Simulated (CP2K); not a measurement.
## TiNi under changes of volume

One of the cells (13.340 Å³/atom); the others are scaled copies at fixed shape and fractional positions:

```
Ni Ti
1.0
     2.98807    0.00000    0.00000
     0.00000    2.98807    0.00000
     0.00000    0.00000    2.98807
Ni Ti
1 1
Direct
  0.00000 0.00000 0.00000
  0.50000 0.50000 0.50000
```

The cell comes from a database or a generator and needn't be the stable form of this composition.

| Quantity | Value |
| --- | --- |
| Program | CP2K 2026.2 |
| Functional | PBE |
| Potentials or basis | POTENTIAL_UZH Ni GTH-PBE-q18, Ti GTH-PBE-q12; TZVP-MOLOPT-PBE-GTH basis |
| Density cutoff | 8844 eV |
| k mesh | 9 × 9 × 9 |
| Occupations | fermi-dirac, width 0.05 eV |
| Spin | collinear spin, ferromagnetic start |
| Starting moments | [1.0, 1.0] μB |

```tsv
volume (Å³/atom)	energy over the lowest point (meV/atom)	pressure (GPa)
12.539	50.49	16.1
12.806	27.59	11.7
13.073	?	?
13.340	2.36	4.0
13.606	0.00	0.5
13.873	1.86	-2.5
14.140	8.43	-5.2
```

**Question.** What does the run at 13.073 Å³/atom give?

**Answer.** Energy over the lowest point 11.78 meV/atom; pressure 7.6 GPa.

Worked out: A Birch-Murnaghan fit of order 3 (a polynomial in V^(-2/3)) to the other rows has its minimum at 13.63 Å³/atom with B0 = V·E''(V) = 157 GPa and B' = 5.5. It gives 11.72 meV/atom at 13.073 Å³/atom, against the run's 11.78, and -dE/dV = 7.3 GPa, against 7.6.

Energies are extrapolated to zero smearing.

Caveats: the basis of atomic orbitals isn't converged, which shifts pressures, moduli and gaps.

Run times: 7 timed runs behind this (PBE single point; inputs of 2 atoms) needed 2.8 to 8 min of wall time each (median 3.4 min), on one thread of Arm Neoverse V1. Launch command: `OMP_NUM_THREADS=1 cp2k.psmp -i tini_eos.inp -o tini_eos.out`. The hosts were shared, so the times are rough.
